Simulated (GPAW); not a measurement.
Crystal: CsSnI3.

```
Cs I Sn
1.0
     6.20570    0.00000    0.00000
     0.00000    6.20570    0.00000
     0.00000    0.00000    6.20570
Cs I Sn
1 3 1
Direct
  0.00000 0.00000 0.00000
  0.50000 0.50000 0.00000
  0.50000 0.00000 0.50000
  0.00000 0.50000 0.50000
  0.50000 0.50000 0.50000
```

| Item | Value |
| --- | --- |
| Program | GPAW 26.7.0 |
| Task | relaxation of cell and atoms |
| Functional | RPBE |
| Potentials or basis | the program's PAW data sets (release 1.2.1) made for this functional |
| Cutoff | 600 eV |
| Basis | pw |
| k mesh | 4 × 4 × 4 |
| Occupations | fermi-dirac, width 0.05 eV |
| Spin | no spin polarisation |

At the start: pressure 1.9 GPa; volume 47.80 Å³/atom.

Question: How do energy, volume and symmetry change on relaxing?

Answer: Over 4 steps the energy falls by 31.0 meV/atom and the volume is 53.47 Å³/atom (+11.9 %); space group Pm-3m (No. 221, to 0.05 Å).

The path:
```csv
step,energy change (eV),largest force (eV/Å),pressure (GPa),volume (Å³)
1,0.0000,0.0000,1.90,238.99
2,-0.0135,0.0000,1.80,240.15
3,-0.1531,0.0000,0.17,264.40
4,-0.1549,0.0000,0.02,267.35
```

Final structure:
```
Cs I Sn
1.0
     6.44212    0.00000    0.00000
     0.00000    6.44212    0.00000
     0.00000    0.00000    6.44212
Cs I Sn
1 3 1
Direct
  0.00000 0.00000 0.00000
  0.50000 0.50000 0.00000
  0.50000 0.00000 0.50000
  0.00000 0.50000 0.50000
  0.50000 0.50000 0.50000
```

Caveat: the real-space grid changes only in steps as the cell moves.

Run time: the RPBE cell relaxation behind this (5 atoms in its input) took 3.1 min of wall time on one thread of Arm Neoverse V2. The host was shared with other jobs, which can slow a run.
